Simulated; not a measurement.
LDA, PBE, PBEsol and r²SCAN on ThSb

```
Th Sb
1.0
     0.00000    3.15900    3.15900
     3.15900    0.00000    3.15900
     3.15900    3.15900    0.00000
Th Sb
1 1
Direct
  0.00000 0.00000 0.00000
  0.50000 0.50000 0.50000
```

Atom numbers follow the list: Th1, Sb2.

The cell is COD entry 9008745, as deposited and not checked against the literature; nothing was relaxed.

Spin–orbit coupling is left out, though it moves levels of the heavy atoms by tenths of an eV or more.

One fixed cell is solved with several functionals by full-potential LAPW, scalar-relativistically. A positive pressure means that the functional wants a larger cell.

Settings: a Γ-centred 10×10×10 k mesh, Fermi–Dirac smearing of 0.05 eV, basis error target 0.5 meV/atom, no spin polarisation.

| setting | P (GPa) | lowest level at Γ above −25 eV, from the valence-band top or, without a gap, the Fermi level (eV) |
| --- | --- | --- |
| PBE | 2.12 | -18.01 |
| LDA | -2.40 | -18.01 |
| PBEsol | -0.90 | -17.98 |
| r²SCAN | 2.44 | -18.92 |

Timing: 4 timed runs behind this (inputs of 2 atoms) took 17 to 34 s of wall time each, on one thread (processor not recorded). The program was a development build.
